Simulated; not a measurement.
**AlGaAs₂: two-dimensional strain map**

Theory: DFT PBEsol, scalar-relativistic, plane waves, PAW. Cutoff 420 eV, Γ-centred 12×12×12 k-points, Gaussian smearing of 0.05 eV. No spin polarisation. Energies are free energies at this smearing, counted from the undisturbed cell; pressure is positive in compression.

Reference structure (relaxed at this level; it needn't be the usual structure):

```yaml
crystal:
  lattice:
    - [2.00427, 1.15717, 6.54431]
    - [-2.00427, 1.15717, 6.54431]
    - [0.00000, -2.31433, 6.54431]
  atoms:
    - { symbol: Al, position: [0.99977, 0.99977, 0.99977] }
    - { symbol: Ga, position: [0.50013, 0.50013, 0.50013] }
    - { symbol: As, position: [0.12500, 0.12500, 0.12500] }
    - { symbol: As, position: [0.62509, 0.62509, 0.62509] }
```

The cell is strained by p along both x and y and by q along z, fractional coordinates fixed. Points are written (p, q).

Energy above the undisturbed cell in meV/atom (a dash: not computed):

```csv
p \ q,-0.030,-0.015,0.000,0.015,0.030
-0.030,44.9,32.6,26.7,26.4,30.9
-0.015,21.2,–,6.3,–,13.6
0.000,12.0,2.8,0.0,2.6,9.9
0.030,29.5,–,22.4,–,36.9
```

Pressure in GPa:

```
 p \ q  -0.030  -0.015  0.000  0.015  0.030
-0.030     7.9     6.4    5.0    3.8    2.8
-0.015     4.9       –    2.3      –    0.3
 0.000     2.4     1.1    0.0   -1.0   -1.9
 0.030    -1.5       –   -3.6      –   -5.1
```

Gap on the k-mesh in eV:

| p \ q | -0.030 | -0.015 | 0.000 | 0.015 | 0.030 |
| --- | --- | --- | --- | --- | --- |
| -0.030 | 1.15 | 1.12 | 1.07 | 1.01 | 0.94 |
| -0.015 | 1.08 | – | 1.02 | – | 0.83 |
| 0.000 | 0.82 | 0.84 | 0.82 | 0.75 | 0.66 |
| 0.030 | 0.38 | – | 0.36 | – | 0.29 |

Time and hardware: 16 of the runs behind this (PBEsol single point; inputs of 4 atoms) took 8.7 to 15 s of wall time each (median 9.7 s), on 1 to 2 threads of AMD EPYC 9R45 (Zen 5) or Intel Xeon 6975P-C (Granite Rapids). Launch command of the longest: `dft run input.yaml --threads 2 --pin off --max-ram 5120MiB --backend cpu --events-out ev --progress --plain --runs-dir out`. The hosts were shared with other jobs. The program was a development build.
